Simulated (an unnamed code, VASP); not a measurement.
# Cross-check of GaP between VASP and the unnamed code

Wanted: the spread between two codes on one cell, functional and k mesh. The cell is a member of a volume series, scaled by 1.015 from a relaxed one, so a pressure remains. Other levels of theory on this material are compared in a session of their own.

Calculated with the unnamed code; plane waves, with VASP 6.6.1 beside it; single point at LDA and single point at BLYP.

**1. The structure**

It takes space group F-43m (No. 216, cubic). The conventional cell has a = 5.419 Å, b = 5.419 Å, c = 5.419 Å, α = 90.00°, β = 90.00°, γ = 90.00°. Ga has 4 P at 2.35 Å nearest. Nearest to P lie 4 Ga at 2.35 Å. Farther neighbours are not listed.

As a file:

```
Ga P
1.0
     0.00000    2.70942    2.70942
     2.70942    0.00000    2.70942
     2.70942    2.70942    0.00000
Ga P
1 1
Cartesian
  0.0000 0.0000 0.0000
  4.0641 4.0641 4.0641
```

**2. VASP: single point, LDA, volume scaled by 1.015**

With cell and atoms fixed, the geometry can't cause a difference; cores, projectors, grids and the points listed under the comparison can.

Lines of VASP's logs that name or quote its potential files are left out.

The input asks for a relaxation, which ended at its first step since no free force or stress exceeded the threshold; so it serves as a single point.

Input file INCAR:

```
SYSTEM = GaP
PREC = Accurate
ENCUT = 450
EDIFF = 1E-06
NELM = 100
ISMEAR = 0
SIGMA = 0.03
LREAL = .FALSE.
ALGO = Normal
GGA = CA
NBANDS = 15
LORBIT = 11
LWAVE = .FALSE.
LCHARG = .FALSE.
KPAR = 4
IBRION = 2
NSW = 30
ISIF = 4
EDIFFG = -0.01
```

Input file POSCAR:

```
GaP
1.0
    0.0000000000      2.7094205591      2.7094205591
    2.7094205591      0.0000000000      2.7094205591
    2.7094205591      2.7094205591      0.0000000000
Ga P
1 1
Direct
    0.0000000000      0.0000000000      0.0000000000
    0.7500000000      0.7500000000      0.7500000000
```

Input file KPOINTS:

```
Automatic mesh
0
Gamma
8 8 8
0 0 0
```

PAW data sets: Ga_d and P (LDA family, release 64).

Started as:

```sh
$ mpirun -np 4 vasp_std
```

Numbers of over 12 decimals in the logs are rounded to 6 here.

What it wrote:

```text
[banner, memory and clock lines left out]
running    4 mpi-ranks, on    1 nodes
 distrk:  each k-point on    1 cores,    4 groups
 distr:  one band on    1 cores,    1 groups

 POSCAR found type information on POSCAR GaP
 POSCAR found :  2 types and       2 ions
 LDA part: xc-table for (Slater(with rela. corr.)+CA(PZ))
 , standard interpolation
 POSCAR, INCAR and KPOINTS ok, starting setup
 FFT: planning ... GRIDC
 FFT: planning ... GRID_SOFT
 FFT: planning ... GRID
 WAVECAR not read
 entering main loop
       N       E                     dE             d eps       ncg     rms          rms(c)
DAV:   1     0.782087365440E+02    0.78209E+02   -0.83882E+03   878   0.157E+03
DAV:   2    -0.443580804130E+01   -0.82645E+02   -0.78228E+02   975   0.308E+02
DAV:   3    -0.106583672373E+02   -0.62226E+01   -0.61997E+01  1052   0.682E+01
DAV:   4    -0.107730829453E+02   -0.11472E+00   -0.11466E+00  1103   0.100E+01
DAV:   5    -0.107754117692E+02   -0.23288E-02   -0.23287E-02  1101   0.123E+00    0.441E+00
DAV:   6    -0.105018595585E+02    0.27355E+00   -0.38522E-01  1368   0.111E+01    0.284E+00
DAV:   7    -0.104529410724E+02    0.48918E-01   -0.90703E-02  1126   0.218E+00    0.106E+00
DAV:   8    -0.104482555381E+02    0.46855E-02   -0.12055E-02  1067   0.127E+00    0.198E-01
DAV:   9    -0.104482232349E+02    0.32303E-04   -0.10332E-03  1293   0.426E-01    0.646E-02
DAV:  10    -0.104482222021E+02    0.10327E-05   -0.51380E-05  1312   0.849E-02    0.260E-02
DAV:  11    -0.104482284203E+02   -0.62182E-05   -0.86757E-06  1087   0.447E-02    0.721E-03
DAV:  12    -0.104482282151E+02    0.20523E-06   -0.45933E-07   736   0.785E-03
   1 F= -.10448228E+02 E0= -.10448228E+02  d E =-.104482E+02
 curvature:   0.00 expect dE= 0.000E+00 dE for cont linesearch  0.000E+00
 trial: gam= 0.00000 g(F)=  0.734E-48 g(S)=  0.236E-33 ort = 0.000E+00 (trialstep = 0.100E+01)
 search vector abs. value=  0.100E-09
 reached required accuracy - stopping structural energy minimisation
```

Parts of OUTCAR (step 2):

```text
ion  position               nearest neighbor table
   1  0.000  0.000  0.000-   2 2.35   2 2.35   2 2.35   2 2.35
   2  0.750  0.750  0.750-   1 2.35   1 2.35   1 2.35   1 2.35

  LATTYP: Found a face centered cubic cell.
 ALAT       =     5.4188411182

 Subroutine GETGRP returns: Found 24 space group operations
 (whereof 24 operations were pure point group operations)

The static configuration has the point symmetry T_d .

 Found     29 irreducible k-points:

   k-points           NKPTS =     29   k-points in BZ     NKDIM =     29   number of bands    NBANDS=     15

   dimension x,y,z NGX =    28 NGY =   28 NGZ =   28
   dimension x,y,z NGXF=    56 NGYF=   56 NGZF=   56

   ENCUT  =  450.0 eV  33.07 Ry    5.75 a.u.   6.63  6.63  6.63*2*pi/ulx,y,z

   NELECT =      18.0000    total number of electrons

 k-points in reciprocal lattice and weights: Automatic mesh
   0.00000000  0.00000000  0.00000000       0.002
   0.12500000  0.00000000  0.00000000       0.016
   0.25000000  0.00000000  0.00000000       0.016
   0.37500000  0.00000000  0.00000000       0.016
   0.50000000  0.00000000  0.00000000       0.008
   0.12500000  0.12500000  0.00000000       0.012
   0.25000000  0.12500000  0.00000000       0.047
   0.37500000  0.12500000  0.00000000       0.047
   0.50000000  0.12500000  0.00000000       0.047
[...]
-0.37500000  0.50000000  0.12500000       0.023
  -0.25000000  0.50000000  0.25000000       0.012

 average (electrostatic) potential at core
       1 -66.4027       2 -84.4583

 E-fermi :   4.8120

 k-point     1 :       0.0000    0.0000    0.0000
  band No.  band energies     occupation
    ...
      5      -9.9467      2.00000
      6      -7.9555      2.00000
      7       4.6867      2.00000
      8       4.6867      2.00000
      9       4.6867      2.00000
     10       6.4685      0.00000
     11       8.4747      0.00000
     12       8.4747      0.00000
     13       8.4747      0.00000
     14      13.2579      0.00000
    ...

 k-point     2 :       0.1250    0.0000    0.0000
  band No.  band energies     occupation
    ...
      5      -9.9468      2.00000
      6      -7.7486      2.00000
      7       3.0133      2.00000
      8       4.4462      2.00000
      9       4.4462      2.00000
     10       7.0806      0.00000
     11       8.8358      0.00000
     12       8.8358      0.00000
     13       9.0740      0.00000
     14      13.8353      0.00000
    ...

 k-point     3 :       0.2500    0.0000    0.0000
  band No.  band energies     occupation
    ...
      5      -9.9455      2.00000
      6      -7.1602      2.00000
      7       0.7182      2.00000
      8       3.9984      2.00000
      9       3.9984      2.00000
     10       6.7511      0.00000
     11       9.3512      0.00000
     12       9.3512      0.00000
     13      10.9667      0.00000
     14      13.6352      0.00000
    ...

  Total       -0.3311514     -0.3311514     -0.3311514      0.0000000     -0.0000000     -0.0000000
  in kB      -13.3376088    -13.3376088    -13.3376088      0.0000000     -0.0000000     -0.0000000
  external PRESSURE =     -13.3376088 kB  Pullay stress =       0.0000000 kB

  energy-cutoff  :      450.00
  volume of cell :       39.78
      direct lattice vectors                 reciprocal lattice vectors
     0.000000000  2.709420559  2.709420559    -0.184541303  0.184541303  0.184541303
     2.709420559  0.000000000  2.709420559     0.184541303 -0.184541303  0.184541303
     2.709420559  2.709420559  0.000000000     0.184541303  0.184541303 -0.184541303

 POSITION                                       TOTAL-FORCE (eV/Angst)
 -----------------------------------------------------------------------------------
      0.00000      0.00000      0.00000        -0.000000      0.000000      0.000000
      4.06413      4.06413      4.06413         0.000000     -0.000000     -0.000000
 -----------------------------------------------------------------------------------
    total drift:                               -0.000000     -0.000000     -0.000001

  FREE ENERGIE OF THE ION-ELECTRON SYSTEM (eV)
  ---------------------------------------------------
  free  energy   TOTEN  =       -10.4482282151 eV

  energy  without entropy=      -10.4482282151  energy(sigma->0) =      -10.44822822

 reached required accuracy - stopping structural energy minimisation

 total charge
# of ion       s       p       d       tot
------------------------------------------
    1        0.876   0.878  10.014  11.769
    2        1.023   1.525   0.000   2.548
--------------------------------------------------
tot          1.900   2.403  10.014  14.317

[... 3 further parts left out ...]
```

**3. The unnamed code: single point, LDA, volume scaled by 1.015**

The unnamed code runs on its default PAW (the set named soft_2) files.

The same cell, functional (in two slightly different forms), mesh and smearing now go to the unnamed code, which takes its cutoff from its data sets.

Input file input.yaml:

```yaml
crystal:
  lattice:
    - [0.0, 2.70942056, 2.70942056]
    - [2.70942056, 0.0, 2.70942056]
    - [2.70942056, 2.70942056, 0.0]
  atoms:
    - { symbol: Ga, position: [0.0, 0.0, 0.0] }
    - { symbol: P, position: [0.75, 0.75, 0.75] }
hamiltonian:
  xc: lda
  pseudopotentials: { kind: paw }
kpoints:
  mp_grid: { grid: [8, 8, 8] }
scf:
  occupations: { method: gaussian, width: 0.03 }
  n_extra_bands: 4
output:
  forces: true
  stress: true
  eigenvalues: true
```

Started as:

```sh
$ dft run input.yaml --threads 2 --pin off --max-ram 4608MiB --backend cpu --events-out ev --progress --plain --runs-dir out
```

What it wrote:

```text
scf.n_extra_bands = 4 over 9 filled bands (N_el = 18.0): the run solves 13 bands
Engine: dft, aarch64-unknown-linux-gnu
Pseudopotentials: kind: paw
Pseudopotential: Ga, paw, valence charge 13, recommended cutoff 420 eV (normal), Ga.paw
Pseudopotential: P, paw, valence charge 5, recommended cutoff 420 eV (normal), P.paw
Functional definition: SPW92
  exchange = slater_x
  correlation = pw_c
Crystal: 2 atoms, lattice volume = 39.779 Å³
Basis set: ecut = 420 eV, 749 PW (Γ)
Bands: 13, of which v1, the nominal top of the filled ones, is band 9 counted from 1 (8 counted from 0)
Symmetry: 24 space group operations
Space group: F-43m (ITA 216), of the structure as read, at distance tolerance 3.4e-5 Å
k-points: 29 of 512 (time reversal used)
Non-local potential: Ga, projectors of the file, l = 0: 2, l = 1: 2, l = 2: 3, l = 3: 1
Non-local potential: P, projectors of the file, l = 0: 2, l = 1: 2, l = 2: 2
PAW form: soft (Blöchl's): semilocal exchange-correlation on the pseudo side does not see the compensation charge
PAW frozen core: Ga, regenerated for the run's functional, and the local potential with it (the file was generated under x = pbe(κ = 0.804, μ = 0.219515), c = pbe(β = 0.066725))
PAW frozen core: P, regenerated for the run's functional, and the local potential with it (the file was generated under x = pbe(κ = 0.804, μ = 0.219515), c = pbe(β = 0.066725))
PAW one-centre angular grid: Ga, 590 points (default); XC on 64 Gauss nodes
PAW one-centre angular grid: P, 110 points (default); XC on 64 Gauss nodes
Initial density: superposition of atomic densities (neutral atoms: chi_scale 0, normalization atom), corrected by the library's trained network
Initial wavefunctions: pseudopotential atomic-orbital guess
Functional: x = slater, c = lda
SCF iter   1: F=—  HF=-4433.769183 eV  |F-HF|=—  |Δ(HF+E_count)|=         —  Δρ=6.34e-3  dr2=1.63e-2  ethr=1.77e-3  ⟨swp⟩=6.2  Hψ=2550  notcnv=0
preconditioner: auto → none  [insulator: Δε(μ)=1.402 eV  Ē_g=15.578 eV  σ=0.030 eV  W_gap=1.00  n_scr=14 (ndim 8)  ℏωp=25.0 eV  f_vac=0.011  D(μ)=0.00/eV (n_scr^D=0)  ε∞_Penn≈3.6]
SCF iter   2: F=—  HF=-4433.763541 eV  |F-HF|=—  |Δ(HF+E_count)|=   5.64e-3  Δρ=3.11e-3  dr2=1.66e-3  ethr=9.03e-5  ⟨swp⟩=3.1  Hψ=856  notcnv=0
SCF iter   3: F=—  HF=-4433.763104 eV  |F-HF|=—  |Δ(HF+E_count)|=   4.37e-4  Δρ=9.83e-4  dr2=2.89e-4  ethr=9.25e-6  ⟨swp⟩=2.0  Hψ=748  notcnv=0
SCF iter   4: F=—  HF=-4433.762997 eV  |F-HF|=—  |Δ(HF+E_count)|=   1.07e-4  Δρ=3.71e-4  dr2=2.45e-5  ethr=1.61e-6  ⟨swp⟩=2.0  Hψ=631  notcnv=0
SCF iter   5: F=—  HF=-4433.762997 eV  |F-HF|=—  |Δ(HF+E_count)|=   1.05e-7  Δρ=1.91e-5  dr2=9.66e-8  ethr=1.36e-7  ⟨swp⟩=2.9  Hψ=649  notcnv=0
SCF iter   6: F=-4433.762997 eV  HF=-4433.762997 eV  |F-HF|=5.21e-9  |Δ(HF+E_count)|=   1.12e-8  Δρ=3.91e-6  dr2=7.66e-9  ethr=5.37e-10  ⟨swp⟩=3.4  Hψ=1946  notcnv=0
SCF 1 converged in 6 iterations: F = -4433.762997 eV  dr2 = 7.66e-9
  greatest PAW one-centre occupation: 0.994 electrons in one spin orbital (limit 2), on the Ga atom at site 0 (counted from 0), in its partial waves of l = 2
SCF converged after 6 iterations
Free energy (F): -4433.762997 eV
Harris-Foulkes:  -4433.762997 eV  (|F-HF|=5.21e-9)
Internal energy: -4433.762997 eV  (E = F + TS)
E sigma→0 (E₀):  -4433.762997 eV
Fermi energy:    7.794598 eV
--- Per-component energies (eV) ---
  E_band       = -61.219271
  E_kinetic    = 187.194439
  E_local      = -2194.191243  (includes V_loc(G=0)·N_el)
  E_nonlocal   = 462.024478
  E_hartree    = 1012.942644
  E_xc         = -130.394156
  E_vxc        = -120.009708  (∫ρ·V_xc dr)
  E_paw        = -2452.870976  (= ΣΔE_a)
  E_vpaw       = -422.124437  (= ΣTr[D̂ρ^β])
  E_aug_tail   = -0.000111  (compensation charges beyond the density's cutoff)
  E_ewald      = -1320.313903
  E_core_change = 1.845831  (= ΣΔE_core)
  E_smearing   = -0.000000  (= −TS)
  E_closure    = 0.000000  (closes the sum)
  Σ components = -4433.762997   (vs F -4433.762997, Δ=0.00e0)
--- Forces (eV/Å), atoms counted from 1 ---
  atom   1  Ga    -0.00000000     0.00000000    -0.00000000
  atom   2  P      0.00000000     0.00000000     0.00000000
  max |Σ_I F_I| component: 9.25e-17 eV/Å
--- Stress (GPa, compression-positive) ---
       -1.336692      -0.000000       0.000000
       -0.000000      -1.336692       0.000000
        0.000000       0.000000      -1.336692
  P = ⅓ Tr σ = -1.3367 GPa (-13.367 kbar)
--- Band table (eV; the first three rows and the last of 29) ---
  k-point 0: bands = [... 5 lower, -5.5885, 7.0635, 7.0635, 7.0635, 8.8170, 10.8453, 10.8453, 10.8453]
  k-point 1: bands = [... 5 lower, -5.3816, 5.3839, 6.8229, 6.8229, 9.4382, 11.2055, 11.2055, 11.4406]
  k-point 2: bands = [... 5 lower, -4.7934, 3.0879, 6.3749, 6.3749, 9.1122, 11.7195, 11.7195, 13.3305]
  k-point 28: bands = [... 5 lower, -2.4055, 0.3431, 3.3594, 3.5045, 11.6576, 11.9013, 13.0615, 13.0745]
```

Wall time 0.8 s (2 threads of Arm Neoverse V2, shared host); peak memory 0.29 GiB.

In the SCF lines HF is the Harris–Foulkes energy and dr2 the Hartree energy of the density residual, in eV; the loop may stop once dr2 is under the threshold and the program's other checks hold. Hψ counts applications of the Hamiltonian.

The run ends at a pressure of -1.34 GPa.

**4. Differences**

Known differences besides the potentials themselves: the two LDA forms differ slightly; the cutoff is 420 eV in the unnamed code and 450 eV in VASP; VASP's log shows a relativistic correction to its local exchange, the unnamed code's none. Total energies have different zeros and are not compared.

Both answers:

```
              quantity  unnamed  VASP  difference
        pressure (GPa)   -1.34  -1.33        0.00
gap on the k mesh (eV)   1.462  1.461      +0.001
```

A gap on the mesh is an upper bound, since the band edges may lie between its points. The unnamed code's pressure holds a Pulay correction of 0.05 GPa; VASP's holds none.

[end of part 1 of 2]

[Lines on the potential files, build, host, timing and source positions are cut from VASP's logs without a mark.]

[Logs are printed without paths, hosts, clocks, repeated set-up lines and the standing remarks that a program may print on its own settings, such as how far it seeks lower states.]

[Hosts, paths, dates, database ids (printed as entryN), source tags and the programs' standing remarks are cut or masked in the printed files.]
